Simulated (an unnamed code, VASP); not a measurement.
Ta2C in VASP and in the unnamed code

```
CELL_PARAMETERS angstrom
3.12700 0.02787 0.02452
-1.53937 2.64714 -0.01139
0.03905 0.00160 4.98405
ATOMIC_POSITIONS crystal
Ta 0.31810 0.65334 0.25284
Ta 0.64589 0.29610 0.73947
C 0.00368 0.99167 0.99727
```

Change from the starting cell: ecut displaced: 600 eV.

Alike in both runs: task single point; functional PBEsol; k mesh 10 × 10 × 6; occupations gaussian, width 0.1 eV; no spin polarisation.

|  | VASP | unnamed code |
| --- | --- | --- |
| version | VASP 6.6.1 | unnamed code |
| potentials or method | VASP PAW PBE potentials, release 64 (Ta_pv, C) | scalar-relativistic, plane waves, PAW |
| plane-wave cutoff (eV) | 520 | 600 |
| valence electrons in the cell | 26 | 30 |

VASP gave:

| Item | Value |
| --- | --- |
| gap on the k mesh at the Fermi level (eV) | none |
| pressure (GPa) | -4.6 |
| largest component of the traceless stress (GPa) | 4.37 |
| rms of the force components (eV/Å) | 0.540 |

Task: Estimate the unnamed code's values.

Result: gap on the k mesh at the Fermi level (eV): none; pressure (GPa): -5.1; largest component of the traceless stress (GPa): 4.38; rms of the force components (eV/Å): 0.549.

Atom by atom the forces differ by 0.021 eV/Å (rms over components). A gap of «none» marks a metal or a gap that the smearing closes. The two sets of potentials don't hold the same shells in valence.

Caveats: the PAW data sets were made with another functional, which shifts forces and pressure a little (VASP). The runs have no spin-orbit coupling, so splittings on Ta are missing.
